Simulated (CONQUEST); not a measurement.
# TaSe2 under changes of volume

One of the cells (23.469 Å³/atom); the others are scaled copies at fixed shape and fractional positions:

```xyz
6
Lattice="3.5098 0.0000 0.0000 0.0000 6.0792 0.0000 0.0000 0.0000 6.5996" Properties=species:S:1:pos:R:3 pbc="T T T"
Ta    0.0000    0.0000    0.0000
Ta    1.7549    3.0396    0.0000
Se    0.0000    4.0528    4.9721
Se    1.7549    1.0132    4.9721
Se    0.0000    2.0264    1.6275
Se    1.7549    5.0660    1.6275
```

The cell is a database's computed one.

| Item | Value |
| --- | --- |
| Program | CONQUEST 1.3 |
| Functional | PBEsol |
| Potentials or basis | PseudoDojo NC PBEsol, DZP, grid of 36 × 60 × 64 points |
| k mesh | 8 × 5 × 4 |
| Occupations | fermi-dirac, width 0.05 eV |
| Spin | no spin polarisation |

| volume (Å³/atom) | energy over the lowest point (meV/atom) | pressure (GPa) | largest force (eV/Å) |
| --- | --- | --- | --- |
| 22.061 | 19.38 | 5.9 | 1.294 |
| 22.531 | 5.93 | 3.3 | 0.910 |
| 23.000 | 0.00 | 0.9 | 0.566 |
| 23.469 | 0.47 | -1.2 | 0.256 |
| 23.939 | 7.16 | -3.3 | 0.056 |
| 24.408 | 19.44 | -5.0 | 0.322 |
| 24.878 | ? | ? | ? |

**Question.** What does the run at 24.878 Å³/atom give?

**Answer.** Energy over the lowest point 36.66 meV/atom; pressure -6.5 GPa; largest force 0.566 eV/Å.

Worked out: A Birch-Murnaghan fit of order 3 (a polynomial in V^(-2/3)) to the other rows has its minimum at 23.19 Å³/atom with B0 = V·E''(V) = 108 GPa and B' = 3.3 at fixed shape and positions, which overstates the stiffness. It gives 36.83 meV/atom at 24.878 Å³/atom, against the run's 36.66, and -dE/dV = -6.8 GPa, against -6.5.

Energies are extrapolated to zero smearing.

Caveats: this functional lacks dispersion, which binds the layers, so the pressure and a relaxed spacing across them are unreliable; the basis of atomic orbitals isn't converged, which shifts pressures, moduli and gaps; forces of over 1 eV/Å show positions far from the minimum, so gaps and moduli don't describe the material at rest (some runs).

Cost: 7 timed runs behind this (PBEsol equation of state) took 96 s to 1.9 min of wall time each (median 1.7 min), on one thread of Intel Xeon Platinum 8488C (Sapphire Rapids). Launch command: `OMP_NUM_THREADS=1 Conquest`. The hosts were shared with other jobs, which can slow a run.
